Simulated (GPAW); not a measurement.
TiSe:

```xyz
4
Lattice="3.5590 0.0000 0.0000 -1.7795 3.0822 0.0000 0.0000 0.0000 6.2200" Properties=species:S:1:pos:R:3 pbc="T T T"
Se    1.7795    1.0274    4.6650
Se    0.0000    2.0548    1.5550
Ti    0.0000    0.0000    3.1100
Ti    0.0000    0.0000    0.0000
```

Program: GPAW 26.7.0. Alike in all runs: no spin polarisation; cell as given; k mesh 7 × 7 × 4; smearing fermi-dirac 0.05 eV.

Q: Order these runs on this cell by their pressure, lowest first.
A. level PBEsol; potentials or basis PAW data sets generated in the run's folder for this functional, pw; cutoff (eV) 600; maxiter 150; band path GMKGALHA,LM,KH; band points 80
B. level LDA; potentials or basis the program's PAW data sets (release 1.2.1) made for this functional, pw; cutoff (eV) 600; maxiter 150; band path GMKGALHA,LM,KH; band points 80
C. level PBE; potentials or basis GPAW PAW data sets (gpaw-data 1.2.1), pw; cutoff (eV) 500; maxiter 120; convergence default

A: B (-4.1 GPa), A (-0.7 GPa), C (4.6 GPa).

Caveats: the cutoff is short for stress and forces, so pressures can be off by a GPa or more (some runs).

Wall time of the runs with 4 atoms in the input: PBE single point, 24 s on one thread of AMD EPYC 7R43 (Zen 3); PBEsol band structure, 2.2 min on one thread of Arm Neoverse V2; LDA band structure, 2.3 min on one thread of Arm Neoverse V2. The times give a sense of scale, and aren't a controlled comparison. The hosts were shared with other jobs.
